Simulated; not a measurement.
Calculated Sr-87 NMR of the central transition for SrCaMgSi2O7

Cell: a Materials Project structure (computed, not necessarily an observed phase), taken as it stands.

Space group P2_1 (No. 4); a = 5.1275, b = 8.0281, c = 8.0147 Å, β = 91.23°.

```csv
site,Wyckoff,site symmetry,x,y,z
Sr,2a,1,0.4897,0.1631,0.9144
Ca,2a,1,0.4987,0.8256,0.5797
Mg,2a,1,0.9996,0.5012,0.7476
Si7,2a,1,0.0589,0.3606,0.1181
Si9,2a,1,0.0659,0.6401,0.3973
O11,2a,1,0.8250,0.9978,0.7394
O13,2a,1,0.1941,0.4206,0.9444
O15,2a,1,0.2209,0.5838,0.5699
O17,2a,1,0.7923,0.3137,0.6609
O19,2a,1,0.7908,0.6889,0.8235
O21,2a,1,0.7436,0.3608,0.1176
O23,2a,1,0.7510,0.6438,0.3994
```

One atom of each set is listed.

Computed with an electronic-structure code: DFT, r2SCAN, plane waves and PAW, scalar-relativistic, 500 eV cutoff, Γ-centred 4×3×3 k-points, Fermi–Dirac smearing 0.02 eV.

Sr-87 has I = 9/2 and Q = 305.0 mb (Pyykkö 2018); at 23.5 T its Larmor frequency is ν₀ = 43.5 MHz. Only the quadrupole interaction is simulated: positions count from each site's isotropic chemical shift, and shift anisotropy, dipolar and J coupling are left out.

Task: Simulate the second-order pattern (static powder, Gaussian broadening 20 kHz) of site Sr (8 O at 2.58–2.85 Å).

Result: The calculation gives C_Q = -46.3 MHz and η = 0.21, so ν_Q = 1.93 MHz and the centre of gravity lies at -1600 ppm (-69.6 kHz).

```json
{"offset (kHz)": "-300.9", "height": "0"}
{"offset (kHz)": "-280.3", "height": "20"}
{"offset (kHz)": "-259.8", "height": "52"}
{"offset (kHz)": "-239.3", "height": "60"}
{"offset (kHz)": "-218.8", "height": "68"}
{"offset (kHz)": "-198.3", "height": "84"}
{"offset (kHz)": "-177.7", "height": "100"}
{"offset (kHz)": "-157.2", "height": "78"}
{"offset (kHz)": "-136.7", "height": "65"}
{"offset (kHz)": "-116.2", "height": "60"}
{"offset (kHz)": "-95.6", "height": "56"}
{"offset (kHz)": "-75.1", "height": "54"}
{"offset (kHz)": "-54.6", "height": "52"}
{"offset (kHz)": "-34.1", "height": "52"}
{"offset (kHz)": "-13.6", "height": "51"}
{"offset (kHz)": "7.0", "height": "44"}
{"offset (kHz)": "27.5", "height": "43"}
{"offset (kHz)": "48.0", "height": "47"}
{"offset (kHz)": "68.5", "height": "54"}
{"offset (kHz)": "89.0", "height": "70"}
{"offset (kHz)": "109.6", "height": "95"}
{"offset (kHz)": "130.1", "height": "65"}
{"offset (kHz)": "150.6", "height": "21"}
{"offset (kHz)": "171.1", "height": "0"}
```

At this cell the principal stresses reach 5 GPa in size with r2SCAN, which can matter for small gradients. The largest force is 0.5 eV/Å, so the atoms aren't at the calculated equilibrium and relaxing them would move these values. Without spin–orbit coupling (the program notes it for Sr) the gradients can shift by some per cent, and by up to a factor of two, as the program warns.

Cost: the run behind this (24 atoms in its input) took 81 s of wall time on one thread of Intel Xeon 6975P-C (Granite Rapids). Command: `dft run input.yaml --threads 1 --pin off --max-ram 2560MiB --backend cpu --events-out ev --progress --plain --runs-dir out`. The host was shared, so the time is rough. The program was a development build.
